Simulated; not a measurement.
**MoSe₂: a line through a two-coordinate scan**

Aim: follow the energy of MoSe₂ (R3m, No. 160; 3 atoms in the cell) along one coordinate, strain +e along z and -e/2 along x and y, with the other held at amplitude of mode 7 (283 cm⁻¹) = −0.03 Å.

Computed with an electronic-structure code (DFT PBE+D3(BJ), scalar-relativistic, plane waves, PAW, unless a step's input says otherwise).

1 further run of the same task is left out (set aside as unsound or not needed).

### 1 The system as given

It takes space group R3m (No. 160, trigonal). The conventional cell has a = 3.283 Å, b = 3.283 Å, c = 18.992 Å, α = 90.00°, β = 90.00°, γ = 120.00°. Mo (site symmetry 3m) is surrounded by 6 Se at 2.53 Å. Around Se (site symmetry 3m) lie 3 Mo at 2.53 Å.

Structure file:

```
Mo Se
1.0
     1.64126    0.94758    6.33075
    -1.64126    0.94758    6.33075
     0.00000   -1.89516    6.33075
Mo Se
1 2
Direct
  0.66685 0.66685 0.66685
  0.24548 0.24548 0.24548
  0.42143 0.42143 0.42143
```

It is the result of an earlier relaxation at this level (volume 19.69 Å³/atom; gap on the mesh: 0.85 eV).

### 2 What is varied

The energy is mapped over a normal mode and a strain (zone-centre modes of the cell shown).

- amplitude of mode 7 (283 cm⁻¹), largest displacement in the unstrained cell: 5 values from −0.06 to 0.06 Å
- strain +e along z and -e/2 along x and y: 5 values from −7.0 to 7.0 %

Nothing else is relaxed (the pattern is fixed in fractional coordinates). Energies count from the relaxed high-symmetry cell. Points are written as (first, second).

The modes come from a phonon run on the reference cell, made beforehand.

The patterns, per unit of each coordinate (Å):

| atom | x1 | y1 | z1 |
| --- | --- | --- | --- |
| Mo1 | -0.500 | 0.866 | 0.000 |
| Se2 | 0.303 | -0.525 | 0.000 |
| Se3 | 0.304 | -0.527 | 0.000 |

### 3 Grid point (−0.03 Å, −7.0 %)

The input, input.yaml:

```yaml
crystal:
  lattice:
    - [1.6987003052, 0.9807450784, 5.8875996457]
    - [-1.6987003052, 0.9807450784, 5.8875996457]
    - [0.0, -1.9614901569, 5.8875996457]
  atoms:
    - { symbol: Mo, position: [0.6668513423, 0.6577120021, 0.6759906825] }
    - { symbol: Se, position: [0.2454808492, 0.2510251939, 0.2399365045] }
    - { symbol: Se, position: [0.4214344753, 0.4269944561, 0.4158744945] }
basis:
  ecutwfc: 420
kpoints:
  mp_grid: { grid: [9, 9, 9] }
hamiltonian:
  xc: pbe
  dispersion: d3bj
scf:
  occupations: { method: gaussian, width: 0.05 }
output:
  forces: true
  stress: true
  eigenvalues: true
```

Command:

```
$ dft run input.yaml --threads 1 --pin off --max-ram 2048MiB --backend cpu --events-out ev --progress --plain --runs-dir out
```

The log of the run, cut to the lines that bear on the results:

```text
Warning: RAYON_NUM_THREADS=1 ignored (pool sized by the plan → 1); use --threads N
[...]
Pseudopotentials: kind: paw
Pseudopotential: Mo, paw, valence charge 14, recommended cutoff 420 eV (normal), Mo.paw
Pseudopotential: Se, paw, valence charge 16, recommended cutoff 420 eV (normal), Se.paw
Functional definition: PBE
[...]
Crystal: 3 atoms, lattice volume = 58.852 Å³
Basis set: ecut = 420 eV, 1147 PW (Γ), FFT grids on a1−a3, a2−a3, a3, exchange–correlation on 48×48×90 points (8 copies of the dense FFT grid, shifted against one another)
Bands: 28, of which v1, the nominal top of the filled ones, is band 23 counted from 1 (22 counted from 0)
Symmetry: 1 space group operations
Space group: P1 (ITA 1), of the structure as read, at distance tolerance 3.9e-5 Å
k-points: 365 of 729 (time reversal used)
[...]
SCF iter   1: F=—  HF=-15897.353569 eV  |F-HF|=—  |Δ(HF+E_count)|=         —  Δρ=5.30e-3  dr2=1.44e-2  ethr=1.77e-3  ⟨swp⟩=5.7  Hψ=40295  notcnv=0
[...]
SCF iter   7: F=-15897.357792 eV  HF=-15897.357792 eV  |F-HF|=3.55e-8  |Δ(HF+E_count)|=   8.02e-9  Δρ=7.29e-6  dr2=4.99e-8  ethr=2.17e-10  ⟨swp⟩=8.4  Hψ=43367  notcnv=0
[...]
SCF converged after 7 iterations
Free energy (F): -15897.357792 eV
[...]
E sigma→0 (E₀):  -15897.357429 eV
Entropy (-TS):   -0.000726 eV (-0.242 meV/atom)
Fermi energy:    13.516602 eV
[...]
--- Forces (eV/Å), atoms counted from 1 ---
  atom   1  Mo    -0.45887821     0.82947435    -0.00142442
  atom   2  Se     0.22958236    -0.41426311    -1.24737038
  atom   3  Se     0.22929646    -0.41521156     1.24867560
[...]
--- Stress (GPa, compression-positive) ---
       -3.466346       0.627519      -0.002502
        0.627519      -1.312188       0.007510
       -0.002502       0.007510      12.354446
  P = ⅓ Tr σ = 2.5253 GPa (25.253 kbar)
--- Band table (eV; the first three rows and the last of 365) ---
[...]
```

Wall time 20 s (1 thread of Intel Xeon 6975P-C (Granite Rapids), shared host); peak memory 0.72 GiB.

That is 227 meV from the zero.

### 4 Grid point (−0.03 Å, −3.5 %)

Edit input.yaml of step 3 so:

```diff
@@ -2,5 +2,5 @@
   lattice:
-    - [1.6987003052, 0.9807450784, 5.8875996457]
-    - [-1.6987003052, 0.9807450784, 5.8875996457]
-    - [0.0, -1.9614901569, 5.8875996457]
+    - [1.6699783193, 0.9641624322, 6.1091759765]
+    - [-1.6699783193, 0.9641624322, 6.1091759765]
+    - [0.0, -1.9283248644, 6.1091759764]
   atoms:
```

Command:

```
$ dft run input.yaml --threads 1 --pin off --max-ram 2048MiB --backend cpu --events-out ev --progress --plain --runs-dir out
```

The log of the run, cut to the lines that bear on the results:

```text
Warning: RAYON_NUM_THREADS=1 ignored (pool sized by the plan → 1); use --threads N
[...]
[... 4 set-up lines as earlier in the session ...]
[...]
Crystal: 3 atoms, lattice volume = 59.019 Å³
Basis set: ecut = 420 eV, 1191 PW (Γ), FFT grids on a1−a3, a2−a3, a3, exchange–correlation on 48×48×90 points (8 copies of the dense FFT grid, shifted against one another)
Bands: 28, of which v1, the nominal top of the filled ones, is band 23 counted from 1 (22 counted from 0)
[... 2 set-up lines as earlier in the session ...]
k-points: 365 of 729 (time reversal used)
[...]
SCF iter   1: F=—  HF=-15897.506947 eV  |F-HF|=—  |Δ(HF+E_count)|=         —  Δρ=5.09e-3  dr2=1.01e-2  ethr=1.77e-3  ⟨swp⟩=5.8  Hψ=40178  notcnv=0
[...]
SCF iter   7: F=-15897.512372 eV  HF=-15897.512372 eV  |F-HF|=1.19e-8  |Δ(HF+E_count)|=   2.17e-7  Δρ=4.66e-6  dr2=1.18e-8  ethr=2.17e-10  ⟨swp⟩=5.2  Hψ=40124  notcnv=0
[...]
SCF converged after 7 iterations
Free energy (F): -15897.512372 eV
[...]
E sigma→0 (E₀):  -15897.512372 eV
Fermi energy:    13.515474 eV
[...]
--- Forces (eV/Å), atoms counted from 1 ---
  atom   1  Mo    -0.43757658     0.78619843    -0.00007916
  atom   2  Se     0.21867052    -0.39224374    -0.62951351
  atom   3  Se     0.21890579    -0.39395408     0.62959368
[...]
--- Stress (GPa, compression-positive) ---
       -2.348608       0.542060      -0.002475
        0.542060      -0.505844       0.007018
       -0.002476       0.007018       6.380301
  P = ⅓ Tr σ = 1.1753 GPa (11.753 kbar)
--- Band table (eV; the first three rows and the last of 365) ---
[...]
```

Run time: 24 s. Hardware: 1 thread of Intel Xeon 6975P-C (Granite Rapids), shared host; peak memory 0.74 GiB.

That is 73 meV from the zero.

### 5 Grid point (−0.03 Å, 0.0 %)

Edit input.yaml of step 4 so:

```diff
@@ -2,5 +2,5 @@
   lattice:
-    - [1.6699783193, 0.9641624322, 6.1091759765]
-    - [-1.6699783193, 0.9641624322, 6.1091759765]
-    - [0.0, -1.9283248644, 6.1091759764]
+    - [1.6412563335, 0.9475797859, 6.3307523072]
+    - [-1.6412563335, 0.9475797859, 6.3307523072]
+    - [0.0, -1.8951595719, 6.3307523072]
   atoms:
```

Command:

```
$ dft run input.yaml --threads 1 --pin off --max-ram 2048MiB --backend cpu --events-out ev --progress --plain --runs-dir out
```

The log of the run, cut to the lines that bear on the results:

```text
Warning: RAYON_NUM_THREADS=1 ignored (pool sized by the plan → 1); use --threads N
[...]
[... 4 set-up lines as earlier in the session ...]
[...]
Crystal: 3 atoms, lattice volume = 59.074 Å³
Basis set: ecut = 420 eV, 1179 PW (Γ), FFT grids on a1−a3, a2−a3, a3, exchange–correlation on 48×48×90 points (8 copies of the dense FFT grid, shifted against one another)
Bands: 28, of which v1, the nominal top of the filled ones, is band 23 counted from 1 (22 counted from 0)
[... 2 set-up lines as earlier in the session ...]
k-points: 365 of 729 (time reversal used)
[...]
SCF iter   1: F=—  HF=-15897.558545 eV  |F-HF|=—  |Δ(HF+E_count)|=         —  Δρ=5.10e-3  dr2=9.02e-3  ethr=1.77e-3  ⟨swp⟩=5.8  Hψ=40041  notcnv=0
[...]
SCF iter   7: F=-15897.564641 eV  HF=-15897.564641 eV  |F-HF|=2.47e-8  |Δ(HF+E_count)|=   3.59e-7  Δρ=5.41e-6  dr2=2.46e-8  ethr=2.17e-10  ⟨swp⟩=5.0  Hψ=38439  notcnv=0
[...]
SCF converged after 7 iterations
Free energy (F): -15897.564641 eV
[...]
E sigma→0 (E₀):  -15897.564641 eV
Fermi energy:    13.355826 eV
[...]
--- Forces (eV/Å), atoms counted from 1 ---
  atom   1  Mo    -0.41188324     0.73658544     0.00016482
  atom   2  Se     0.20579472    -0.36748964    -0.02450920
  atom   3  Se     0.20608791    -0.36909456     0.02434308
[...]
--- Stress (GPa, compression-positive) ---
       -0.702854       0.461207      -0.001692
        0.461207       0.851967       0.005180
       -0.001692       0.005180       0.217480
  P = ⅓ Tr σ = 0.1222 GPa (1.222 kbar)
--- Band table (eV; the first three rows and the last of 365) ---
[...]
```

Run time: 24 s. Hardware: 1 thread of Intel Xeon 6975P-C (Granite Rapids), shared host; peak memory 0.74 GiB.

On the map this point reads 20 meV.

### 6 Grid point (−0.03 Å, 3.5 %)

Edit input.yaml of step 5 so:

```diff
@@ -2,5 +2,5 @@
   lattice:
-    - [1.6412563335, 0.9475797859, 6.3307523072]
-    - [-1.6412563335, 0.9475797859, 6.3307523072]
-    - [0.0, -1.8951595719, 6.3307523072]
+    - [1.6125343476, 0.9309971397, 6.552328638]
+    - [-1.6125343476, 0.9309971397, 6.552328638]
+    - [0.0, -1.8619942794, 6.5523286379]
   atoms:
```

Command:

```
$ dft run input.yaml --threads 1 --pin off --max-ram 2048MiB --backend cpu --events-out ev --progress --plain --runs-dir out
```

The log of the run, cut to the lines that bear on the results:

```text
Warning: RAYON_NUM_THREADS=1 ignored (pool sized by the plan → 1); use --threads N
[...]
[... 4 set-up lines as earlier in the session ...]
[...]
Crystal: 3 atoms, lattice volume = 59.021 Å³
Basis set: ecut = 420 eV, 1197 PW (Γ), FFT grids on a1−a3, a2−a3, a3, exchange–correlation on 48×48×96 points (8 copies of the dense FFT grid, shifted against one another)
Bands: 28, of which v1, the nominal top of the filled ones, is band 23 counted from 1 (22 counted from 0)
[... 2 set-up lines as earlier in the session ...]
k-points: 365 of 729 (time reversal used)
[...]
SCF iter   1: F=—  HF=-15897.511331 eV  |F-HF|=—  |Δ(HF+E_count)|=         —  Δρ=5.63e-3  dr2=1.30e-2  ethr=1.77e-3  ⟨swp⟩=5.8  Hψ=40065  notcnv=0
[...]
SCF iter   7: F=-15897.517005 eV  HF=-15897.517005 eV  |F-HF|=5.84e-9  |Δ(HF+E_count)|=   1.16e-6  Δρ=7.91e-6  dr2=7.67e-8  ethr=2.17e-10  ⟨swp⟩=3.0  Hψ=41043  notcnv=0
[...]
SCF converged after 7 iterations
Free energy (F): -15897.517005 eV
[...]
E sigma→0 (E₀):  -15897.517005 eV
Fermi energy:    13.113106 eV
[...]
--- Forces (eV/Å), atoms counted from 1 ---
  atom   1  Mo    -0.38104469     0.67874464    -0.00130403
  atom   2  Se     0.19040116    -0.33871560     0.52668254
  atom   3  Se     0.19064113    -0.34002444    -0.52540518
[...]
--- Stress (GPa, compression-positive) ---
        1.368938       0.384375      -0.000827
        0.384375       2.653540       0.003203
       -0.000828       0.003204      -5.650459
  P = ⅓ Tr σ = -0.5427 GPa (-5.427 kbar)
--- Band table (eV; the first three rows and the last of 365) ---
[...]
```

Run time: 19 s. Hardware: 1 thread of Intel Xeon 6975P-C (Granite Rapids), shared host; peak memory 0.74 GiB.

On the map this point reads 68 meV.

### 7 The run at (−0.03 Å, 7.0 %)

Edit input.yaml of step 6 so:

```diff
@@ -2,5 +2,5 @@
   lattice:
-    - [1.6125343476, 0.9309971397, 6.552328638]
-    - [-1.6125343476, 0.9309971397, 6.552328638]
-    - [0.0, -1.8619942794, 6.5523286379]
+    - [1.5838123618, 0.9144144934, 6.7739049687]
+    - [-1.5838123618, 0.9144144934, 6.7739049687]
+    - [0.0, -1.8288289869, 6.7739049687]
   atoms:
```

Command:

```
$ dft run input.yaml --threads 1 --pin off --max-ram 2048MiB --backend cpu --events-out ev --progress --plain --runs-dir out
```

The log of the run, cut to the lines that bear on the results:

```text
Warning: RAYON_NUM_THREADS=1 ignored (pool sized by the plan → 1); use --threads N
[...]
[... 4 set-up lines as earlier in the session ...]
[...]
Crystal: 3 atoms, lattice volume = 58.862 Å³
Basis set: ecut = 420 eV, 1139 PW (Γ), FFT grids on a1−a3, a2−a3, a3, exchange–correlation on 48×48×96 points (8 copies of the dense FFT grid, shifted against one another)
Bands: 28, of which v1, the nominal top of the filled ones, is band 23 counted from 1 (22 counted from 0)
[... 2 set-up lines as earlier in the session ...]
k-points: 365 of 729 (time reversal used)
[...]
SCF iter   1: F=—  HF=-15897.367745 eV  |F-HF|=—  |Δ(HF+E_count)|=         —  Δρ=6.77e-3  dr2=2.60e-2  ethr=1.77e-3  ⟨swp⟩=5.8  Hψ=40001  notcnv=0
[...]
SCF iter   8: F=-15897.371394 eV  HF=-15897.371394 eV  |F-HF|=2.64e-8  |Δ(HF+E_count)|=   1.19e-7  Δρ=4.49e-6  dr2=2.57e-8  ethr=2.17e-10  ⟨swp⟩=4.2  Hψ=36303  notcnv=0
[...]
SCF converged after 8 iterations
Free energy (F): -15897.371394 eV
[...]
E sigma→0 (E₀):  -15897.371394 eV
Fermi energy:    13.067263 eV
[...]
--- Forces (eV/Å), atoms counted from 1 ---
  atom   1  Mo    -0.34593345     0.61401851    -0.00342272
  atom   2  Se     0.17287141    -0.30648800     1.02411028
  atom   3  Se     0.17306213    -0.30753040    -1.02057215
[...]
--- Stress (GPa, compression-positive) ---
        3.926611       0.312747       0.000017
        0.312747       4.960783       0.001323
        0.000017       0.001323     -11.249009
  P = ⅓ Tr σ = -0.7872 GPa (-7.872 kbar)
--- Band table (eV; the first three rows and the last of 365) ---
[...]
```

It took 24 s on 1 thread of Intel Xeon 6975P-C (Granite Rapids), shared host; peak memory 0.73 GiB.

Energy on the map's scale: 214 meV.

### 8 What came out

| strain +e along z and -e/2 along x and y (%) | step | energy (meV) | slope (meV per %) | pressure (GPa) | band gap on the k-mesh (eV) | largest force on an atom (eV/Å) |
| --- | --- | --- | --- | --- | --- | --- |
| −7.0 | 3 | 227 | −57 | 2.52 | 0.00 | 1.34 |
| −3.5 | 4 | 73 | −30 | 1.18 | 0.50 | 0.90 |
| 0.0 | 5 | 20 | −1 | 0.12 | 0.84 | 0.84 |
| 3.5 | 6 | 68 | 28 | −0.54 | 1.02 | 0.78 |
| 7.0 | 7 | 214 | 56 | −0.79 | 0.89 | 1.08 |

Energies count from the relaxed high-symmetry cell. Slopes come from the forces (and the stress, where the cell changes), not from differences of energies.

**Reading.** The lowest point of the line is at 0.0 %, 20 meV from the zero. A fit to energies and slopes at the lowest point and its two neighbours puts the minimum at 0.07 %, with a curvature of about 8.1 meV per %². The highest point computed, at −7.0 %, lies 207 meV above the lowest. The gap on the mesh reads zero on part of the line; semilocal functionals close small gaps early. This is one cut through a surface in two coordinates; the map's lowest point lies off it. The gap on the mesh closes on part of the grid.
